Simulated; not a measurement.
Bands of CrB

```
CELL_PARAMETERS angstrom
1.48000 -3.90500 0.00000
1.48000 3.90500 0.00000
0.00000 0.00000 2.94000
ATOMIC_POSITIONS crystal
Cr 0.85400 0.14600 0.75000
Cr 0.14600 0.85400 0.25000
B 0.55000 0.45000 0.75000
B 0.45000 0.55000 0.25000
```

Atom numbers follow the list: Cr1, Cr2, B3, B4.

The geometry is COD entry 2310092, unchecked; take it as a test cell.

Method: DFT, PBE, all-electron LAPW, scalar-relativistic.

Numerical set-up: a Γ-centred 12×12×11 k mesh, Fermi–Dirac smearing of 0.03 eV, basis error target 1 meV/atom, spin-polarised from start moments Cr1 3, Cr2 3 μB (the moments died away, and the run ended non-magnetic).

Points in fractions of the reciprocal vectors of this cell: Γ (0, 0, 0), Y (-0.5, 0.5, 0), C0 (-0.286, 0.714, 0), Σ0 (0.286, 0.286, 0), Z (0, 0, 0.5), A0 (0.286, 0.286, 0.5), E0 (-0.286, 0.714, 0.5), T (-0.5, 0.5, 0.5). The path joins them by straight lines in the order Γ–Y–C0–Σ0–Γ–Z–A0–E0–T; legs that retrace an earlier one aren't tabulated. Energies are in eV from the Fermi level.

(1) Is there a gap?

(2) List the levels between -5 and 4.5 eV at the symmetry points.

Answers

(1) none: bands cross the Fermi level, a metal.

(2) 
Γ: -4.09, -3.81, -3.69, -3.40, -1.72, -0.85, -0.34, -0.24, 0.41, 0.85, 1.19, 3.32
Y: -4.37, -3.65, -3.44, -3.32, -2.14, -0.60, -0.22, 0.58, 0.79, 0.83, 1.49, 2.10
C0: -4.85, -3.64, -2.50, -1.52, -1.38, -1.03, -0.51, 0.78, 0.98, 1.10, 2.47
Σ0: -4.85, -3.64, -2.50, -1.52, -1.38, -1.03, -0.51, 0.78, 0.98, 1.10, 2.47
Z: -4.23 (×2), -3.43 (×2), -2.45 (×2), 0.85 (×2), 1.07 (×2), 2.14 (×2)
A0: -3.88 (×2), -2.18 (×2), 0.79 (×2), 0.97 (×2), 2.73 (×2)
E0: -3.88 (×2), -2.18 (×2), 0.79 (×2), 0.97 (×2), 2.73 (×2)
T: -4.88 (×2), -2.35 (×2), -1.79 (×2), -0.88 (×2), 0.28 (×2), 1.33 (×2)

Time and hardware: the run behind this (4 atoms in its input) took 4.3 min (wall time) on one thread (processor not recorded). The program was a development build.
